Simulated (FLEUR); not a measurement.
Runs of FLEUR MaX-R8.1 (later development tree) on TaCuN2. It takes space group R-3m (No. 166, trigonal). The conventional cell has a = 3.136 Å, b = 3.136 Å, c = 17.438 Å, α = 90.00°, β = 90.00°, γ = 120.00°. Ta (site symmetry -3m) is surrounded by 6 N at 1.99 Å. Around Cu (site symmetry -3m) lie 2 N at 2.08 Å. N (site symmetry 3m) has 3 Ta at 1.99 Å and 1 Cu at 2.08 Å as nearest neighbours. 

```tsv
task	level	gmax	muffin-tin radii	max iterations	mixer history	density convergence	kmax	gap on the mesh (eV)
single point	PBEsol	17.3 1/bohr	Ta 2.09, Cu 2.23, N 1.29 bohr	60	15	1e-05 me/bohr^3	5.58 1/bohr	0.93
band structure	r2SCAN	16.8 1/bohr	Ta 2.15, Cu 2.3, N 1.33 bohr	80	30	0.0001 me/bohr^3	5.41 1/bohr	(a)
band structure	PBEsol	16.8 1/bohr	Ta 2.15, Cu 2.3, N 1.33 bohr	60	15	1e-05 me/bohr^3	5.41 1/bohr	0.93
band structure	LDA	16.8 1/bohr	Ta 2.15, Cu 2.3, N 1.33 bohr	60	15	1e-05 me/bohr^3	5.41 1/bohr	0.91
```

Alike in all rows: potentials or basis all-electron, FLAPW; no spin polarisation; cell as given; k mesh 10 × 10 × 10; smearing fermi-dirac 0.05 eV.

**Question.** Estimate the missing entries.

**Answer.** (a) 1.32.

Caveats: spin-orbit coupling is left out, which moves the levels of the heavy elements; the mesh misses the band edges, which the band path finds closer together (some runs); forces of over 1 eV/Å show positions far from the minimum, so gaps and moduli don't describe the material at rest (some runs); the meta-GGA is that of a development version, with a GGA for the radial functions and cores and without core tails (some runs).

A k mesh can miss the band edges, and the runs leave out spin-orbit coupling on Ta.

Not every run made on this cell is shown here.

Wall times with 4 atoms in the input: LDA band structure, 2.9 min; PBEsol single point, 6.8 min; PBEsol band structure, 7.4 min; r2SCAN band structure, 7.6 min. They ran on 4 MPI ranks of various AMD EPYC, Arm Neoverse and Intel Xeon processors. Launch command of the longest: `inpgen -f crystal.txt -profile fastHighL; mpirun -n 4 fleur_MPI -pe_per_kpt 1; mpirun -n 4 fleur_MPI -pe_per_kpt 1 (bands)`. The times give a sense of scale, and aren't a controlled comparison. The hosts were shared with other jobs, which can slow a run.
